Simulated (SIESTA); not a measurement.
Crystal: MnAu.

```
Au Mn
1.0
     3.18872    0.00000    0.00000
     0.00000    3.18872    0.00000
     0.00000    0.00000    3.30986
Au Mn
1 1
Direct
  0.00000 0.00000 0.00000
  0.50000 0.50000 0.50000
```

The cell comes from a database or a generator and needn't be the stable form of this composition.

```yaml
Program: SIESTA 5.4.2
Task: relaxation of cell and atoms
Functional: PBEsol
Potentials_or_basis: PseudoDojo 0.4 standard (PBEsol files)
Basis: DZP (energy shift 0.003 Ry; two zetas on semicore shells)
Grid_cutoff: 800 Ry
Energy_shift: 0.003 Ry
k_mesh: 6 × 6 × 6
Occupations: fermi-dirac, width 0.05 eV
Spin: collinear spin, ferromagnetic start
Starting_moments: "[0.0, 4.0] μB"
```

At the start: pressure -6.8 GPa; volume 16.83 Å³/atom.

How do energy, volume and symmetry change on relaxing?

Over 10 steps the energy falls by 25.5 meV/atom and the volume is 15.81 Å³/atom (-6.0 %); space group P4/mmm (No. 123, to 0.05 Å); moment 4.07 μB per cell.

Step by step:
| step | energy change (eV) | largest force (eV/Å) | pressure (GPa) | volume (Å³) |
| --- | --- | --- | --- | --- |
| 1 | 0.0000 | 0.0000 | -6.75 | 33.65 |
| 2 | -0.0185 | 0.0000 | -5.06 | 33.15 |
| 3 | -0.0400 | 0.0000 | -0.41 | 31.75 |
| 4 | -0.0405 | 0.0000 | 0.01 | 31.63 |
| 5 | -0.0409 | 0.0000 | 0.18 | 31.58 |
| 6 | -0.0432 | 0.0000 | 1.00 | 31.36 |
| 7 | -0.0454 | 0.0000 | 2.31 | 31.05 |
| 8 | -0.0470 | 0.0000 | 1.60 | 31.21 |
| 9 | -0.0508 | 0.0000 | 0.24 | 31.56 |
| 10 | -0.0509 | 0.0000 | -0.03 | 31.62 |

Final structure:
```
Au Mn
1.0
     3.05843    0.00000    0.00000
     0.00000    3.05843    0.00000
     0.00000    0.00000    3.38069
Au Mn
1 1
Direct
  0.00000 0.00000 0.00000
  0.50000 0.50000 0.50000
```

Caveat: short orbitals over semicore shells can move pressures by several GPa; the basis of atomic orbitals isn't converged, which shifts pressures, moduli and gaps.

The PBEsol cell relaxation behind this (2 atoms in its input) took 7.2 min on one thread of Arm Neoverse V2. The host was shared with other jobs, which can slow a run.
